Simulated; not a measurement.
The system is CuNi.

```xyz
2
Lattice="1.2390 0.7153 4.0715 -1.2390 0.7153 4.0715 0.0000 -1.4307 4.0715" Properties=species:S:1:pos:R:3 pbc="T T T"
Cu    0.0000    0.0000    0.0000
Ni    0.0000    0.0000    6.1073
```

The cell comes from a database or a generator and needn't be the stable form of this composition.

Base run:

* Program: an electronic-structure code
* Functional: PBEsol
* Potentials or basis: built-in PAW
* Cutoff: 420 eV (not typed: the program's choice for these potentials)
* k mesh: 12 × 12 × 12
* Occupations: gaussian, width 0.05 eV
* Spin: collinear spin, ferromagnetic start
* Starting moments: [0.6, 1.0] μB

Its results: band gap on the k mesh none (metal or under the smearing width); pressure -1.4 GPa; net moment 0.00 μB per cell.

Task: The run is repeated on the same cell with these changes: functional from PBEsol to RPBE; occupations from gaussian, width 0.05 eV to gaussian, width 0.1 eV. What comes out?

Result: Band gap on the k mesh none (metal or under the smearing width); pressure 14.0 GPa; net moment 0.00 μB per cell.

Caveats: the PAW data sets come from PBE, with cores solved anew for the run's functional, which leaves a small shift of forces and pressure; the starting moments weren't kept.

Wall time of the runs with 2 atoms in the input: PBEsol single point, 15 s; RPBE single point, 25 s. They ran on 2 threads of Intel Xeon Platinum 8259CL (Skylake/Cascade Lake). This isn't a like-for-like benchmark. The hosts were shared, so the times are rough. The program was a development build.
